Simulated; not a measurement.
Write a Python script for the program's Python interface that makes a single point from a YAML input of NaHO, space group Pbcm. Use: LDA, PAW, the default cutoff (420 eV here), 6×3×3 k-points, fixed occupations.

Contents of `scf.yaml`:
```yaml
crystal:
  lattice:
    - [3.125947, 0.0, 0.0]
    - [0.0, 5.867113, 0.0]
    - [0.0, 0.0, 6.104338]
  atoms:
    - { symbol: Na, position: [0.843867, 0.25, 0.0] }
    - { symbol: Na, position: [0.156133, 0.75, 0.5] }
    - { symbol: Na, position: [0.156133, 0.75, 0.0] }
    - { symbol: Na, position: [0.843867, 0.25, 0.5] }
    - { symbol: H, position: [0.549928, 0.52166, 0.25] }
    - { symbol: H, position: [0.450072, 0.47834, 0.75] }
    - { symbol: H, position: [0.549928, 0.97834, 0.75] }
    - { symbol: H, position: [0.450072, 0.02166, 0.25] }
    - { symbol: O, position: [0.293627, 0.428743, 0.25] }
    - { symbol: O, position: [0.706373, 0.571257, 0.75] }
    - { symbol: O, position: [0.293627, 0.071257, 0.75] }
    - { symbol: O, position: [0.706373, 0.928743, 0.25] }
kpoints:
  mp_grid: { grid: [6, 3, 3] }
hamiltonian:
  xc: lda
scf:
  occupations: { method: fixed }
output:
  stress: true
  eigenvalues: true
```

The script, `naho_yaml_run.py`:
```python
"""NaHO from YAML text."""

import dft as az

planned = az.Session.from_deck("scf.yaml").plan(threads=1, pin="off")
out = planned.execute()
data = out.report

print("%-22s %14.5f eV" % ("F = E - TS", data["free_energy_ev"]))
print("%-22s %14.5f eV" % ("E", data["internal_energy_ev"]))
print("%-22s %14.5f eV" % ("Harris-Foulkes", data["harris_foulkes_ev"]))
print("%-22s %14.5f eV" % ("Fermi level", data["fermi_energy_ev"]))

edges = data.get("band_edges_ev")
if edges:
    print(f"band edges on the mesh: {edges[0]:.3f} and {edges[1]:.3f} eV, gap {edges[1] - edges[0]:.3f} eV")
else:
    print("no band edges reported (a metal, or a gap too narrow for this smearing); Fermi level", round(data["fermi_energy_ev"], 3), "eV")

print("energy terms (eV)")
for term, value in data["components"].items():
    if abs(value) > 1e-9:
        print(f"  {term:26s} {value:16.5f}")

print("doubts on the final state:", data["published_state_doubts"] or "none")
print("warnings:", sorted({n["data"]["kind"] for n in out.notices if n["data"].get("severity") in ("warning", "doubt")}) or "none")
```

```console
$ python naho_yaml_run.py
DeckWarning: basis.ecutwfc = 420 eV, auto-derived from the records' recommended cutoffs: set by Na (normal level)
F = E - TS                -8156.17454 eV
E                         -8156.17454 eV
Harris-Foulkes            -8156.17454 eV
Fermi level                   2.56690 eV
band edges on the mesh: 2.567 and 5.983 eV, gap 3.416 eV
energy terms (eV)
  e_band                           -914.28902
  e_kinetic                        1239.72181
  e_local                         -6152.68048
  e_nonlocal                        674.26388
  e_hartree                        2128.21847
  e_xc                             -480.17383
  e_vxc                            -620.62655
  e_paw                           -1569.84443
  e_vpaw                           -311.40851
  e_augmentation_tail                 0.00499
  e_ewald                         -3996.63620
  e_core_change                       0.95125
doubts on the final state: none
warnings: none
```
(Warnings from the package without file and line, repeats left out.)

What to keep in mind:
- Absolute energies stand on the zero of these potentials, so only differences at equal settings mean something. A total without «per atom» is that of the cell as typed.
- Along an axis with an odd division the mesh misses the point at one half; a gap read on a finite mesh is an upper bound on this functional's gap.
- Semilocal gaps usually lie well under measured ones.
- The energy terms are those on the plane-wave grid, with the one-centre PAW part apart; e_band, e_vxc and e_vpaw aren't summands of the total.
- The zero of the levels is a convention of the potentials, so an absolute Fermi energy is no work function.
- The structure comes from a database of computed cells and needn't be a stable or known phase.
- Levels are Kohn-Sham eigenvalues on this mesh.
- By the engine's processor time: 3.2 s on 1 thread of Intel(R) Xeon(R) Processor @ 2.30GHz, with other jobs on the host, peak memory 0.58 GiB.
